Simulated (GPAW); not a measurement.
Runs of GPAW 26.7.0 on BiBrO. It takes space group P4/nmm (No. 129, tetragonal). Conventional cell: a = 3.916 Å, b = 3.916 Å, c = 8.077 Å, α = 90.00°, β = 90.00°, γ = 90.00°. Bi (site symmetry 4mm) is surrounded by 4 O at 2.32 Å. Br (site symmetry 4mm) is surrounded by 4 Bi at 3.18 Å and 4 O at 3.42 Å. O (site symmetry -4m2) is surrounded by 4 Bi at 2.32 Å. 

```csv
task,level,potentials or basis,cell,k mesh,band path,band points,ranks,gap on the mesh (eV),pressure (GPa),largest force (eV/Å)
band structure,r2SCAN,"GPAW PAW data sets (gpaw-data 1.2.1), pw",as given,5 × 5 × 3,"GXMGZRAZ,XR,MA",100,-,2.57,1.6,0.11
single point,TB-mBJ,"GPAW PAW data sets for LDA (gpaw-data 1.2.1), pw",as given,6 × 6 × 4,-,-,-,3.06,-,-
single point,PBEsol,"PAW data sets generated in the run's folder for this functional, pw","atoms moved at random, drawn with an rms of 0.05 Å",7 × 7 × 4,-,-,4,2.04,-0.3,0.49
single point,PBEsol,"PAW data sets generated in the run's folder for this functional, pw",as given,7 × 7 × 4,-,-,-,2.05,(b),(a)
```

Alike in all rows: no spin polarisation; cutoff (eV) 800; smearing fermi-dirac 0.05 eV.

Fill in the values left out.

(a) 0.14; (b) -0.2.

Caveats: spin-orbit coupling is left out, which as a rule narrows the gap of such compounds by several tenths of an eV; the PAW data sets were made with another functional, which shifts forces and pressure a little (some runs); an odd mesh through Γ misses points on the zone boundary, where band edges often lie (some runs); a model potential gives levels but no total energy (some runs).

A k mesh can miss the band edges, and the runs leave out spin-orbit coupling on Bi, Br.

Wall-clock times with 6 atoms in the input: PBEsol single point (2 runs), 1.8 to 6.7 min each on 1 to 4 threads or MPI ranks; TB-mBJ single point, 6.1 min on one thread; r2SCAN band structure, 14 min on one thread. They ran on Intel Xeon 6975P-C (Granite Rapids) or Intel Xeon at 2.5 GHz (Skylake/Cascade Lake). The times give a sense of scale, and aren't a controlled comparison. The hosts were shared with other jobs, which can slow a run.
